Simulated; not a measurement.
# ScIr (Pm-3m), one atom moved over a plane

These are results of DFT PBEsol, scalar-relativistic, plane waves, PAW, not measurements. The runs took a 420 eV cutoff, a Γ-centred 14×14×14 mesh and Gaussian smearing (0.15 eV). Spin–orbit coupling is left out, which can shift energies with elements as heavy as these. No spin polarisation. Energies are free energies at this smearing, counted from the undisturbed cell; pressure is positive in compression.

The starting cell (as given, not relaxed at this level; it stands at -2.8 GPa, and it needn't be the usual structure):

```xyz
2
Lattice="3.2060 0.0000 0.0000 0.0000 3.2060 0.0000 0.0000 0.0000 3.2060" Properties=species:S:1:pos:R:3 pbc="T T T"
Sc    1.6030    1.6030    1.6030
Ir    0.0000    0.0000    0.0000
```

Atom 2 (Ir) is moved by p along (0.707, 0.707, 0.000) and q along (0.000, 0.000, 1.000) (Å), all else fixed. Points are written (p, q).

p was sampled at -0.300, -0.150, 0.000, 0.150, 0.300 and q at -0.300, -0.150, 0.000, 0.150, 0.300.

**Question.** Where on the computed points is the energy highest, and how high?

**Answer.** At (-0.300, -0.300), (-0.300, 0.300), (0.300, -0.300), (0.300, 0.300): 0.60 eV/cell.

**Question.** Away from (0, 0), which computed point is lowest?

**Answer.** (0.000, -0.150), (0.000, 0.150): 0.06 eV/cell.

The map, in eV/cell:

```csv
p \ q,-0.300,-0.150,0.000,0.150,0.300
-0.300,0.60,0.36,0.27,0.36,0.60
-0.150,0.34,0.13,0.06,0.13,0.34
0.000,0.26,0.06,0.00,0.06,0.26
0.150,0.34,0.13,0.06,0.13,0.34
0.300,0.60,0.36,0.27,0.36,0.60
```

Timing: 9 of the runs behind this (PBEsol single point; inputs of 2 atoms) needed 4.8 to 36 s of wall time each (median 22 s), on one thread of Arm Neoverse V1. Launch command: `dft run input.yaml --threads 1 --pin off --max-ram 2560MiB --backend cpu --events-out ev --progress --plain --runs-dir out`. The hosts were shared, so the times are rough. The program was a development build.
